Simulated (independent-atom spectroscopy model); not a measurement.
## Microprobe k-ratios of CaMg₂N₂

Material: CaMg₂N₂, density 2.954 g/cm³ (from a DFT-relaxed cell). Simulated microprobe data: single-scattering Monte Carlo (8000 tracks, Dirac elastic cross sections, Joy-Luo stopping), k-ratios against notional pure-element standards, absorption on the way out, no fluorescence or Coster-Kronig feeding. H to Be give no line. Absorption of lines under 1 keV comes from tables that are poor there, so their k-ratios are uncertain by tens of per cent; lines near an edge of the matrix are ill-defined too.

Input settings:

```yaml
task: "epma"
elements: ["Ca", "Mg", "N"]
counts: [1, 2, 2]
density: 2.954   # g/cm^3
beam_energy: 20.0   # keV
take_off_angle: 52.5   # deg
```

Beam 20 keV at normal incidence, take-off angle 52.5°.

| line | mass share (%) | k-ratio | k / mass fraction | escaping fraction | mean depth (nm) |
| --- | --- | --- | --- | --- | --- |
| Ca Kα | 34.3 | 0.317 | 0.92 | 0.93 | 940 |
| Mg Kα | 41.7 | 0.288 | 0.69 | 0.57 | 1100 |
| N Kα | 24.0 | 0.0319 | 0.13 | 0.06 | 1100 |

Run: 0.99 s of CPU time on 1 thread of Intel(R) Xeon(R) Processor @ 2.60GHz (shared host), peak memory 0.87 GiB. The time includes the standards where they had not yet been cached.
